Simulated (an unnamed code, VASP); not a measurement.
# SiC in two plane-wave programs, part 2 of 2

Wanted: the spread between two codes on one cell, functional and k mesh. The cell is taken from a series of runs on this material, whose earlier steps may have relaxed, scaled, displaced or heated it; both programs get it as it stands.

VASP 6.6.1 and the unnamed code.

So far: Set-up; VASP: single point, PBEsol.

### 3. The unnamed code: single point, PBEsol

Level of this step: the unnamed code beside VASP: Kohn-Sham DFT, plane waves, PBEsol (unnamed code).

The unnamed code runs on its PAW soft_1 files.

The same cell, functional and mesh now go to the unnamed code, which takes its cutoff from its data sets.

Contents of input.yaml:

```yaml
crystal:
  lattice:
    - [3.079, 0.0, 0.0]
    - [-1.5395, 2.6664922183, 0.0]
    - [0.0, 0.0, 20.146]
  atoms:
    - { symbol: Si, position: [0.66666667, 0.33333333, 0.3751557565] }
    - { symbol: Si, position: [0.33333333, 0.66666667, 0.8751557565] }
    - { symbol: Si, position: [0.0, 0.0, 0.5001112134] }
    - { symbol: Si, position: [0.0, 0.0, 0.0001112134] }
    - { symbol: Si, position: [0.66666667, 0.33333333, 0.1250443651] }
    - { symbol: Si, position: [0.33333333, 0.66666667, 0.6250443651] }
    - { symbol: Si, position: [0.66666667, 0.33333333, 0.7501168178] }
    - { symbol: Si, position: [0.33333333, 0.66666667, 0.2501168178] }
    - { symbol: C, position: [0.66666667, 0.33333333, 0.2187416652] }
    - { symbol: C, position: [0.33333333, 0.66666667, 0.7187416652] }
    - { symbol: C, position: [0.66666667, 0.33333333, 0.8440743183] }
    - { symbol: C, position: [0.33333333, 0.66666667, 0.3440743183] }
    - { symbol: C, position: [0.0, 0.0, 0.5938826558] }
    - { symbol: C, position: [0.0, 0.0, 0.0938826558] }
    - { symbol: C, position: [0.66666667, 0.33333333, 0.4688732079] }
    - { symbol: C, position: [0.33333333, 0.66666667, 0.9688732079] }
kpoints:
  mp_grid: { grid: [10, 10, 2] }
scf:
  occupations: { method: fixed }
hamiltonian:
  xc: pbesol
  pseudopotentials:
    kind: paw
    frozen_core: stored
    paw: { folder: soft_1 }
    xc_functional: pbe
output:
  forces: false
  stress: false
  efg: {}
```

The run is started by

```sh
dft run input.yaml --threads 4 --pin off --max-ram 16384MiB --backend cpu --events-out ev --progress --plain --runs-dir out
```

Numbers of over 12 decimals in the logs are rounded to 6 here.

What it wrote:

```text
Engine: dft, aarch64-unknown-linux-gnu
Pseudopotentials: kind: paw
Pseudopotential: Si, paw, valence charge 4, recommended cutoff 420 eV (normal), soft_1/Si.paw
Pseudopotential: C, paw, valence charge 4, recommended cutoff 420 eV (normal), soft_1/C.paw
Functional definition: PBEsol
  exchange = pbesol_x
  correlation = pbesol_c
Crystal: 16 atoms, lattice volume = 165.401 Å³
Basis set: ecut = 420 eV, 3211 PW (Γ)
Bands: 48, of which v1, the nominal top of the filled ones, is band 32 counted from 1 (31 counted from 0)
Symmetry: 12 space group operations
Space group: P63mc (ITA 186), of the structure as read, at distance tolerance 5.5e-5 Å
k-points: 28 of 200
Non-local potential: Si, projectors of the file, l = 0: 2, l = 1: 2, l = 2: 1
Non-local potential: C, projectors of the file, l = 0: 2, l = 1: 2, l = 2: 1
PAW form: soft (Blöchl's): semilocal exchange-correlation on the pseudo side does not see the compensation charge
PAW frozen core: Si, as the file was generated: the input asks for it (`frozen_core: stored`)
PAW frozen core: C, as the file was generated: the input asks for it (`frozen_core: stored`)
PAW one-centre angular grid: Si, 110 points (default); XC on 64 Gauss nodes
PAW one-centre angular grid: C, 110 points (default); XC on 64 Gauss nodes
Initial density: superposition of atomic densities (chi_scale 0.1, normalization cell, long waves kept (reshape's long-wave potential 0.00 eV rms))
Initial wavefunctions: pseudopotential atomic-orbital guess
Functional: x = pbesol(κ = 0.804, μ = 0.123457), c = pbesol(β = 0.046)
SCF iter   1: F=—  HF=-6961.124729 eV  |F-HF|=—  |Δ(HF+E_count)|=         —  Δρ=1.33e-1  dr2=3.59e1  ethr=3.10e-3  ⟨swp⟩=5.0  Hψ=5177  notcnv=0  defer=371
preconditioner: auto → none  [insulator: Δε(μ)=3.482 eV  Ē_g=12.777 eV  n_scr=14 (ndim 8)  ℏωp=23.1 eV  f_vac=0.000  ε∞_Penn≈4.3]
SCF iter   2: F=—  HF=-6950.342937 eV  |F-HF|=—  |Δ(HF+E_count)|=    1.08e1  Δρ=4.78e-2  dr2=2.33e0  ethr=3.10e-3  ⟨swp⟩=4.1  Hψ=3447  notcnv=0  defer=379
SCF iter   3: F=—  HF=-6949.719169 eV  |F-HF|=—  |Δ(HF+E_count)|=   6.24e-1  Δρ=1.87e-2  dr2=2.96e-1  ethr=3.10e-3  ⟨swp⟩=2.2  Hψ=2096  notcnv=0  defer=159
automatic band count: iteration 3 solves 40 bands in place of 48: the levels show a gap, and the empty bands left out lie too high to hold charge; the band table lists the bands solved (type scf.n_extra_bands for more)
SCF iter   4: F=—  HF=-6949.691580 eV  |F-HF|=—  |Δ(HF+E_count)|=   2.76e-2  Δρ=3.02e-3  dr2=9.67e-2  ethr=4.62e-4  ⟨swp⟩=3.4  Hψ=1637  notcnv=0  defer=140
automatic band count: iteration 4 solves 39 bands in place of 40: the levels show a gap, and the empty bands left out lie too high to hold charge; the band table lists the bands solved (type scf.n_extra_bands for more)
SCF iter   5: F=—  HF=-6949.673968 eV  |F-HF|=—  |Δ(HF+E_count)|=   1.76e-2  Δρ=8.33e-4  dr2=1.90e-3  ethr=1.51e-4  ⟨swp⟩=3.6  Hψ=1673  notcnv=0  defer=140
SCF iter   6: F=—  HF=-6949.673777 eV  |F-HF|=—  |Δ(HF+E_count)|=   1.91e-4  Δρ=2.68e-4  dr2=9.08e-5  ethr=2.98e-6  ⟨swp⟩=3.1  Hψ=1964  notcnv=0  defer=140
SCF iter   7: F=—  HF=-6949.673862 eV  |F-HF|=—  |Δ(HF+E_count)|=   8.46e-5  Δρ=9.69e-5  dr2=7.42e-5  ethr=1.42e-7  ⟨swp⟩=2.2  Hψ=1851  notcnv=0  defer=139
SCF iter   8: F=—  HF=-6949.673850 eV  |F-HF|=—  |Δ(HF+E_count)|=   1.22e-5  Δρ=3.15e-5  dr2=3.00e-6  ethr=1.16e-7  ⟨swp⟩=2.1  Hψ=1537  notcnv=0  defer=139
SCF iter   9: F=—  HF=-6949.673849 eV  |F-HF|=—  |Δ(HF+E_count)|=   3.82e-7  Δρ=1.58e-5  dr2=2.40e-7  ethr=4.68e-9  ⟨swp⟩=2.0  Hψ=1619  notcnv=0  defer=139
SCF iter  10: F=-6949.673849 eV  HF=-6949.673849 eV  |F-HF|=1.34e-9  |Δ(HF+E_count)|=   1.78e-8  Δρ=3.05e-6  dr2=9.27e-9  ethr=1.56e-10  ⟨swp⟩=3.0  Hψ=2722  notcnv=0
SCF 1 converged in 10 iterations: F = -6949.673849 eV  dr2 = 9.27e-9
  greatest PAW one-centre occupation: 0.645 electrons in one spin orbital (limit 2), on the C atom at site 11 (counted from 0), in its partial waves of l = 0
SCF converged after 10 iterations
Free energy (F): -6949.673849 eV
Harris-Foulkes:  -6949.673849 eV  (|F-HF|=1.34e-9)
Internal energy: -6949.673849 eV  (E = F + TS)
E sigma→0 (E₀):  -6949.673849 eV
Fermi energy:    9.472091 eV
--- Per-component energies (eV) ---
  E_band       = 225.302107
  E_kinetic    = 1063.287426
  E_local      = -756.807847  (includes V_loc(G=0)·N_el)
  E_nonlocal   = 360.223833
  E_hartree    = 251.130049
  E_xc         = -838.367821
  E_vxc        = -867.989648  (∫ρ·V_xc dr)
  E_paw        = -4751.078380  (= ΣΔE_a)
  E_vpaw       = -75.672379  (= ΣTr[D̂ρ^β])
  E_aug_tail   = 0.000418  (compensation charges beyond the density's cutoff)
  E_ewald      = -2278.061527
  E_smearing   = -0.000000  (= −TS)
  E_closure    = -0.000000  (closes the sum)
  Σ components = -6949.673849   (vs F -6949.673849, Δ=0.00e0)
--- PAW observables at the nuclei: V_zz in 10²¹ V/m², potentials from the cell's mean, atoms counted from 1 ---
  atom   1  Si V_zz =    +0.178374   η = 0.0000   by run symmetry: allowed
            electrostatic potential = -1362.045315 V   contact ρ = none
  atom   2  Si V_zz =    +0.178374   η = 0.0000   by run symmetry: allowed
            electrostatic potential = -1362.045315 V   contact ρ = none
  atom   3  Si V_zz =    +0.116684   η = 0.0000   by run symmetry: allowed
            electrostatic potential = -1362.049345 V   contact ρ = none
  atom   4  Si V_zz =    +0.116684   η = 0.0000   by run symmetry: allowed
            electrostatic potential = -1362.049345 V   contact ρ = none
  atom   5  Si V_zz =    +0.151710   η = 0.0000   by run symmetry: allowed
            electrostatic potential = -1362.018451 V   contact ρ = none
  atom   6  Si V_zz =    +0.151710   η = 0.0000   by run symmetry: allowed
            electrostatic potential = -1362.018451 V   contact ρ = none
  atom   7  Si V_zz =    -0.102956   η = 0.0000   by run symmetry: allowed
            electrostatic potential = -1361.972794 V   contact ρ = none
  atom   8  Si V_zz =    -0.102956   η = 0.0000   by run symmetry: allowed
            electrostatic potential = -1361.972794 V   contact ρ = none
  atom   9  C  V_zz =    +0.052415   η = 0.0000   by run symmetry: allowed
            electrostatic potential = -418.321109 V   contact ρ = none
  atom  10  C  V_zz =    +0.052415   η = 0.0000   by run symmetry: allowed
            electrostatic potential = -418.321109 V   contact ρ = none
  atom  11  C  V_zz =    +0.211365   η = 0.0000   by run symmetry: allowed
            electrostatic potential = -418.411149 V   contact ρ = none
  atom  12  C  V_zz =    +0.211365   η = 0.0000   by run symmetry: allowed
            electrostatic potential = -418.411149 V   contact ρ = none
  atom  13  C  V_zz =    +0.023401   η = 0.0000   by run symmetry: allowed
            electrostatic potential = -418.378980 V   contact ρ = none
  atom  14  C  V_zz =    +0.023401   η = 0.0000   by run symmetry: allowed
            electrostatic potential = -418.378980 V   contact ρ = none
  atom  15  C  V_zz =    +0.024020   η = 0.0000   by run symmetry: allowed
            electrostatic potential = -418.401918 V   contact ρ = none
  atom  16  C  V_zz =    +0.024020   η = 0.0000   by run symmetry: allowed
            electrostatic potential = -418.401918 V   contact ρ = none
```

Run time: 8 s. Hardware: 4 threads of Arm Neoverse N1, shared host; peak memory 0.68 GiB.

In the SCF lines HF is the Harris–Foulkes energy and dr2 the Hartree energy of the density residual, in eV; the loop may stop once dr2 is under the threshold and the program's other checks hold. Hψ counts applications of the Hamiltonian.

### 4. Comparison

Known differences besides the potentials themselves: fixed occupations in the unnamed code, narrow Gaussian smearing in VASP; the cutoff is 420 eV in the unnamed code and 520 eV in VASP. Total energies have different zeros and are not compared.

Compared:

```tsv
quantity	unnamed code	VASP	difference
gap on the k mesh (eV)	1.658	1.650	+0.008
```

A gap on the mesh is an upper bound, since the band edges may lie between its points.

### 5. What came out

| Quantity | Value |
| --- | --- |
| difference in gap on the k mesh (single point, PBEsol) | 0.0080 eV |

**Reading.** The difference in gap on the k mesh is 0.0080 eV (single point, PBEsol), within the 0.08 eV picked in this series as the mark of a large difference. Such differences can come from data sets, numerical settings and the points named under the comparisons, not from the functional's error against experiment.

[Lines on the potential files, build, host, timing and source positions are cut from VASP's logs without a mark.]

[Logs are printed without paths, hosts, clocks, repeated set-up lines and the standing remarks that a program may print on its own settings, such as how far it seeks lower states.]

[Hosts, paths, dates, database ids (printed as entryN), source tags and the programs' standing remarks are cut or masked in the printed files.]

[VASP runs that did not converge can be left out without a line of their own.]
